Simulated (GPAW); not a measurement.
## Ta2O5 in GPAW: the effect of volume scale

Ta2O5:

```
CELL_PARAMETERS angstrom
3.60194 0.00000 0.00000
0.00000 3.81745 0.00000
0.00000 0.00000 6.09009
ATOMIC_POSITIONS crystal
Ta 0.00000 0.00000 0.00000
Ta 0.50000 0.00000 0.50000
O 0.00000 0.50000 0.00000
O 0.50000 0.00000 0.00000
O 0.50000 0.50000 0.50000
O 0.00000 0.00000 0.68100
O 0.00000 0.00000 0.31900
```

Alike in all runs:

```yaml
Program: GPAW 26.7.0
Task: dielectric tensor
Functional: LDA
Potentials_or_basis: the program's PAW data sets (release 1.2.1) made for this functional
Cutoff: 550 eV
Basis: pw
k_mesh: 5 × 5 × 3
Occupations: fermi-dirac, width 0.001 eV
Spin: no spin polarisation
```

```tsv
volume scale	gap on the mesh (eV)	dielectric constant (mean)
0.94	0.45	6.45
0.96	0.42	6.56
0.98	?	?
```

Question: What does the run with volume scale 0.98 give?

Answer: gap on the mesh 0.38 eV; dielectric constant 6.69 mean.

Caveats: the gap is small at this level, which inflates the dielectric constant; the long-wavelength limit can be off by several per cent where d states take part; spin-orbit coupling is left out, which moves the levels of the heavy elements; an odd mesh through Γ misses points on the zone boundary, where band edges often lie.

Timing: 3 timed runs behind this (inputs of 7 atoms) took 3.4 to 3.7 min of wall time each, on one thread of Arm Neoverse V1. The hosts were shared with other jobs.
